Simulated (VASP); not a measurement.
# GaSe (R3m) in VASP: a series of runs

Runs on GaSe. Level: PBE. Tasks: single point.

All numbers are computed with VASP 6.6.1; they aren't measurements. Logs are shortened: lines on timing, memory, paths and dates and some standing lists are left out, and cuts for length are marked.

### 1 Starting point

Symmetry: R3m, No. 160, trigonal system. Conventional cell: a = 3.774 Å, b = 3.774 Å, c = 26.114 Å, α = 90.00°, β = 90.00°, γ = 120.00°. Se (site symmetry 3m) has 3 Ga at 2.47 Å as nearest neighbours. Se (site symmetry 3m) has 3 Ga at 2.47 Å as nearest neighbours. Ga (site symmetry 3m) is surrounded by 1 Ga at 2.44 Å and 3 Se at 2.47 Å. Ga (site symmetry 3m) has 1 Ga at 2.44 Å and 3 Se at 2.47 Å as nearest neighbours.

Measurements of this composition are mostly on another form, of space group No. 187.

### 2 Single point, PBE

File INCAR:

```
PREC     = Accurate       # precision mode
ENCUT    = 500            # plane-wave cutoff, eV
EDIFF    = 1E-6           # SCF threshold, eV
ISMEAR   = 0              # smearing method
SIGMA    = 0.1            # smearing width, eV
LREAL    = F              # projectors in reciprocal space
LASPH    = T              # aspherical terms in the spheres
NELM     = 100            # most SCF steps
ALGO     = Normal         # electronic algorithm
ISIF     = 2              # what is computed and relaxed
LWAVE    = F              # write WAVECAR
LCHARG   = T              # write CHGCAR
GGA      = PE             # functional
LELF     = T              # ELF
LVHAR    = T            
NBANDS   = 17             # bands
```

File KPOINTS:

```
Automatic mesh
0
Gamma
  8 8 8
```

File POSCAR:

```
GaSe
1.0
    1.8870902652      1.0895120726      8.7046986292
   -1.8870902652      1.0895120726      8.7046986292
    0.0000000000     -2.1790241452      8.7046986292
Se Ga
2 2
Cartesian
    0.0000000000      0.0000000000     15.0410577612
    0.0000000000      0.0000000000     19.7859289216
    0.0000000000      0.0000000000     24.9008224579
    0.0000000000      0.0000000000      1.2224906610
```

Potentials or basis: VASP PAW PBE potentials, release 64 (Se, Ga).

On the command line:

```sh
$ cat potpaw_PBE.64/Se/POTCAR potpaw_PBE.64/Ga/POTCAR > POTCAR
$ mpirun -np 1 vasp_std > vasp.out
```

OUTCAR:

```text
PREC = Accurate
   ENCUT = 500
   EDIFF = 1E-6
   ISMEAR = 0
   LREAL = F
   LASPH = T
   NELM = 100
   ISIF = 2
   GGA = PE

 ion  position               nearest neighbor table
   1  0.576  0.576  0.576-   3 2.47   3 2.47   3 2.47
   2  0.758  0.758  0.758-   4 2.47   4 2.47   4 2.47
   3  0.954  0.954  0.954-   4 2.44   1 2.47   1 2.47   1 2.47
   4  0.047  0.047  0.047-   3 2.44   2 2.47   2 2.47   2 2.47

  LATTYP: Found a trigonal (rhomboedric) cell.
 ALAT       =     8.9732895000
 COS(alpha) =     0.9115471185

  Lattice vectors:

 A1 = (   1.8870902652,   1.0895120726,   8.7046986292)
 A2 = (  -1.8870902652,   1.0895120726,   8.7046986292)
 A3 = (   0.0000000000,  -2.1790241452,   8.7046986292)

Analysis of symmetry for initial positions (statically):
=====================================================================
 Subroutine PRICEL returns:
 Original cell was already a primitive cell.

 Routine SETGRP: Setting up the symmetry group for a
 trigonal (rhombohedral) supercell.

 Subroutine GETGRP returns: Found  6 space group operations
 (whereof  6 operations were pure point group operations)
 out of a pool of 12 trial point group operations.

The static configuration has the point symmetry C_3v.

Analysis of symmetry for dynamics (positions and initial velocities):
=====================================================================
 Subroutine PRICEL returns:
 Original cell was already a primitive cell.

 Routine SETGRP: Setting up the symmetry group for a
 trigonal (rhombohedral) supercell.

 Subroutine GETGRP returns: Found  6 space group operations
 (whereof  6 operations were pure point group operations)
 out of a pool of 12 trial point group operations.

The dynamic configuration has the point symmetry C_3v.

 Subroutine INISYM returns: Found  6 space group operations
 (whereof  6 operations are pure point group operations),
 and found     1 'primitive' translations

----------------------------------------------------------------------------------------

                                     Primitive cell

  volume of cell :     107.3816

  direct lattice vectors                    reciprocal lattice vectors
     1.887090265  1.089512073  8.704698629     0.264958179  0.152973676  0.038293495
    -1.887090265  1.089512073  8.704698629    -0.264958179  0.152973676  0.038293495
     0.000000000 -2.179024145  8.704698629     0.000000000 -0.305947352  0.038293495

  length of vectors
[... 83 lines left out ...]
   LASPH  =      T    aspherical Exc in radial PAW
   ENCUT  =  500.0 eV  36.75 Ry    6.06 a.u.  16.36 16.36 16.36*2*pi/ulx,y,z
   NELM   =    100;   NELMIN=  2; NELMDL= -5     # of ELM steps
   EDIFF  = 0.1E-05   stopping-criterion for ELM
   LREAL  =      F    real-space projection
   EDIFFG = 0.1E-04   stopping-criterion for IOM
   NSW    =      0    number of steps for IOM
   IBRION =     -1    ionic relax: 0-MD 1-quasi-New 2-CG
   NFREE  =      0    steps in history (QN), initial steepest desc. (CG)
   ISIF   =      2    stress and relaxation
   ISYM   =      2    0-nonsym 1-usesym 2-fastsym
   POTIM  = 0.5000    time-step for ionic-motion
   TEBEG  =    0.0;   TEEND  =   0.0 temperature during run
   PSTRESS=    0.0 pullay stress
   NELECT =      18.0000    total number of electrons
   NUPDOWN=      -1.0000    fix difference up-down
   EMIN   =  10.00;   EMAX   =-10.00  energy-range for DOS
   EFERMI =   0.00;   METHOD = LEGACY
   ISMEAR =     0;   SIGMA  =   0.10  broadening in eV -4-tet -1-fermi 0-gaus
   EFERMI_NEDOS =   21; number of points for ismear=-14 and -15
   IALGO  =     38    algorithm
   IMIX   =      4    mixing-type and parameters
     AMIX     =   0.40;   BMIX     =  1.00
     AMIX_MAG =   1.60;   BMIX_MAG =  1.00
  volume/ion in A,a.u.               =      26.85       181.16
  Fermi-wavevector in a.u.,A,eV,Ry     =   0.902656  1.705773 11.085870  0.814788
  Thomas-Fermi vector in A             =   2.025886
   LORBIT       =      0    0 simple, 1 ext, 2 COOP (PROOUT), +10 PAW based schemes
   GGA     = PE    functional components
   LHFCALC =     F    Hartree Fock is set to
   AEXX    =    0.0000 exact exchange contribution
   IVDW    =     0    specifies the selected vdW correction
   LEPSILON=     F    determine dielectric tensor
   LRPA    =     F    only Hartree local field effects (RPA)
 non-spin polarized calculation
 Gauss-broadening in eV      SIGMA  =   0.10
  energy-cutoff  :      500.00
  volume of cell :      107.38
 maximum number of plane-waves:      2744
 NGX is ok and might be reduce to    70
   NGX = 33   NGY = 33   NGZ = 33

 number of electron      18.0000000 magnetization

 Free energy of the ion-electron system (eV)
  ---------------------------------------------------
  ext. energy  EPLUGINS =         0.00000000
  ---------------------------------------------------
  free energy    TOTEN  =       -15.19904059 eV

  energy without entropy =      -15.19904059  energy(sigma->0) =      -15.19904059

 E-fermi :   1.7380     XC(G=0):  -8.3507

 val. band max:        1.3087661862   @ k =   0.5000   0.5000   0.5000
 cond. band min:       2.6625839073   @ k =   0.5000   0.5000   0.5000
 fundamental gap:      1.3538177211
 Fermi energy:         1.7380380542

 k-point     1 :       0.0000    0.0000    0.0000
  band No.  band energies     occupation
      1     -12.4854      2.00000
      2     -12.2806      2.00000
      3      -5.2051      2.00000
      4      -2.1846      2.00000
      5       0.2651      2.00000
      6       0.2651      2.00000
[... 457 lines left out ...]
      4      -3.2130      2.00000
      5      -2.1572      2.00000
      6      -1.1557      2.00000
[... 9 lines left out ...]
     16       8.4246      0.00000
     17       9.0712      0.00000

 [... further k-points ...]
[... 5 lines left out ...]
  --------------------------------------------------------------------------------------
  -------------------------------------------------------------------------------------
  Total        1.5748214      1.5748214      1.5135254      0.0000000      0.0000000     -0.0000000
  in kB       23.4969874     23.4969874     22.5824261      0.0000000      0.0000000     -0.0000000
  external PRESSURE =      23.1921336 kB  Pullay stress =       0.0000000 kB

 VOLUME and BASIS-vectors are now :
 -----------------------------------------------------------------------------
  energy-cutoff  :      500.00
  volume of cell :      107.38
      direct lattice vectors                 reciprocal lattice vectors
     1.887090265  1.089512073  8.704698629     0.264958179  0.152973676  0.038293495
    -1.887090265  1.089512073  8.704698629    -0.264958179  0.152973676  0.038293495
     0.000000000 -2.179024145  8.704698629     0.000000000 -0.305947352  0.038293495

 POSITION                                       TOTAL-FORCE (eV/Angst)
 -----------------------------------------------------------------------------------
      0.00000      0.00000     15.04106         0.000000      0.000000     -0.361831
      0.00000      0.00000     19.78593         0.000000      0.000000      0.369585
      0.00000      0.00000     24.90082         0.000000      0.000000      0.136208
      0.00000      0.00000      1.22249         0.000000     -0.000000     -0.143962
 -----------------------------------------------------------------------------------
    total drift:                                0.000000      0.000000      0.000152

  FREE ENERGIE OF THE ION-ELECTRON SYSTEM (eV)
  ---------------------------------------------------
  free  energy   TOTEN  =       -15.1990405940 eV

  energy  without entropy=      -15.1990405940  energy(sigma->0) =      -15.19904059
```

stdout:

```text
POSCAR found type information on POSCAR SeGa
 POSCAR found :  2 types and       4 ions
 scaLAPACK will be used
 LDA part: xc-table for (Slater+PW92), standard interpolation
 POSCAR, INCAR and KPOINTS ok, starting setup
 FFT: planning ... GRIDC
 FFT: planning ... GRID_SOFT
 FFT: planning ... GRID
 WAVECAR not read
 entering main loop
```

It took 5.5 min on 1 thread of Intel Xeon Platinum 8559C (Emerald Rapids), shared host; peak memory 0.7 GiB.

Results:

```yaml
Free_energy: -15.1990 eV
Pressure: 2.3 GPa
Largest_force: 0.370 eV/Å
Band_gap_on_the_k_mesh: 1.35 eV, direct
```

Forces in eV/Å, atoms in the order of the input:
```
Se   0.000  0.000 -0.362
Se   0.000  0.000  0.370
Ga   0.000  0.000  0.136
Ga   0.000  0.000 -0.144
```

Stress tensor (GPa, compression positive):
```
2.35 0.00 0.00
0.00 2.35 0.00
0.00 0.00 2.26
```

Levels at points of the mesh, in eV from the valence-band top:
```
           k point  band 6  band 7  band 8  band 9  band 10  band 11  band 12  band 13
(0.00, 0.00, 0.00)   -1.04   -0.94   -0.94   -0.89     1.93     2.55     4.35     4.35
(0.50, 0.00, 0.00)   -2.36   -2.15   -2.05   -1.72     1.77     2.08     4.12     4.19
(0.50, 0.50, 0.00)   -2.40   -2.21   -2.10   -1.62     1.75     2.08     3.91     4.17
(0.50, 0.50, 0.50)   -1.07   -0.91   -0.91    0.00     1.35     2.54     4.33     4.33
```

### 3 Single point, PBE

File run.py:

```python
from ase import Atoms
from ase.calculators.vasp import Vasp
from ase.dft.bandgap import bandgap

atoms = Atoms(
    ['Se', 'Se', 'Ga', 'Ga'],
    cell=[[1.8870902652, 1.0895120726, 8.7046986292], [-1.8870902652, 1.0895120726, 8.7046986292], [0.0, -2.1790241452, 8.7046986292]],
    scaled_positions=[[0.57597467, 0.57597467, 0.57597467], [0.75767237, 0.75767237, 0.75767237], [0.95353952, 0.95353952, 0.95353952], [0.04681344, 0.04681344, 0.04681344]],
    pbc=True,
)
calc = Vasp(
    directory='calc',
    xc='pbe',
    pp='PBE',
    setups='minimal',
    prec='Accurate',
    encut=500,
    ediff=1e-06,
    ismear=0,
    sigma=0.1,
    lreal=False,
    lasph=True,
    nelm=60,
    algo='Normal',
    isif=2,
    lwave=False,
    lcharg=False,
    kpts=[8, 8, 8],
    gamma=True,
)
atoms.calc = calc

print('energy (eV):', atoms.get_potential_energy())
print('free energy (eV):', atoms.get_potential_energy(force_consistent=True))
print('forces (eV/A):')
print(atoms.get_forces())
print('stress (eV/A^3, Voigt):', atoms.get_stress())
print('Fermi level (eV):', calc.get_fermi_level())
gap, top, bottom = bandgap(calc)
print('band gap (eV):', gap, 'from (spin, k, band)', top, 'to', bottom)
```

Potentials or basis: VASP PAW PBE potentials, release 64 (Se, Ga).

On the command line:

```sh
$ python run.py
```

The log of the run:

```text
energy (eV): -15.19904059
free energy (eV): -15.19904059
forces (eV/A):
[[ 0.         -0.         -0.36180428]
 [ 0.          0.          0.36955662]
 [ 0.         -0.          0.13620989]
 [ 0.         -0.         -0.14396223]]
stress (eV/A^3, Voigt): [-0.01466237 -0.01466237 -0.01408946 -0.         -0.         -0.        ]
Fermi level (eV): 1.72790889
band gap (eV): 1.3538 from (spin, k, band) (0, np.int64(64), np.int64(8)) to (0, np.int64(64), np.int64(9))
```

OUTCAR:

```text
ENCUT = 500.000000
   EDIFF = 1.00e-06
   GGA = PE
   PREC = Accurate
   ISIF = 2
   ISMEAR = 0
   NELM = 60
   LASPH = .TRUE.
   LREAL = .FALSE.

 ion  position               nearest neighbor table
   1  0.576  0.576  0.576-   3 2.47   3 2.47   3 2.47
   2  0.758  0.758  0.758-   4 2.47   4 2.47   4 2.47
   3  0.954  0.954  0.954-   4 2.44   1 2.47   1 2.47   1 2.47
   4  0.047  0.047  0.047-   3 2.44   2 2.47   2 2.47   2 2.47

  LATTYP: Found a trigonal (rhomboedric) cell.
[... 591 lines left out ...]

 VOLUME and BASIS-vectors are now :
 -----------------------------------------------------------------------------
  energy-cutoff  :      500.00
  volume of cell :      107.38
      direct lattice vectors                 reciprocal lattice vectors
     1.887090265  1.089512073  8.704698629     0.264958179  0.152973676  0.038293495
    -1.887090265  1.089512073  8.704698629    -0.264958179  0.152973676  0.038293495
     0.000000000 -2.179024145  8.704698629     0.000000000 -0.305947352  0.038293495

 POSITION                                       TOTAL-FORCE (eV/Angst)
 -----------------------------------------------------------------------------------
      0.00000      0.00000     15.04106         0.000000     -0.000000     -0.361804
      0.00000      0.00000     19.78593         0.000000      0.000000      0.369557
      0.00000      0.00000     24.90082         0.000000     -0.000000      0.136210
      0.00000      0.00000      1.22249         0.000000     -0.000000     -0.143962
 -----------------------------------------------------------------------------------
    total drift:                               -0.000000      0.000000      0.000152

  FREE ENERGIE OF THE ION-ELECTRON SYSTEM (eV)
  ---------------------------------------------------
  free  energy   TOTEN  =       -15.1990405899 eV

  energy  without entropy=      -15.1990405899  energy(sigma->0) =      -15.19904059
```

INCAR:

```text
ENCUT = 500.000000
SIGMA = 0.100000
EDIFF = 1.00e-06
ALGO = Normal
GGA = PE
PREC = Accurate
ISIF = 2
ISMEAR = 0
NELM = 60
LASPH = .TRUE.
LCHARG = .FALSE.
LWAVE = .FALSE.
LREAL = .FALSE.
```

It took 5.2 min on 1 thread of Intel Xeon Platinum 8559C (Emerald Rapids), shared host; peak memory 0.71 GiB.

Results:

- Free energy: -15.1990 eV
- Pressure: 2.3 GPa
- Largest force: 0.370 eV/Å
- Band gap on the k mesh: 1.35 eV, direct

Forces on the atoms (eV/Å):
```
Se   0.000  0.000 -0.362
Se   0.000  0.000  0.370
Ga   0.000  0.000  0.136
Ga   0.000  0.000 -0.144
```

Stress tensor (GPa, compression positive):
```
2.35 0.00 0.00
0.00 2.35 0.00
0.00 0.00 2.26
```

A k mesh can miss the band edges. Expect the measured gap to be larger: semilocal functionals such as PBE lack the derivative discontinuity.

### 4 The reference run

An earlier run on the cell as given: functional PBE; potentials or basis VASP PAW PBE potentials, release 64 (Se, Ga_d); cutoff 520 eV; k mesh 8 × 8 × 8; occupations fermi-dirac, width 0.05 eV; no spin polarisation.

* Pressure: 2.0 GPa
* Largest force: 0.307 eV/Å
* Band gap on the k mesh: 1.33 eV, direct
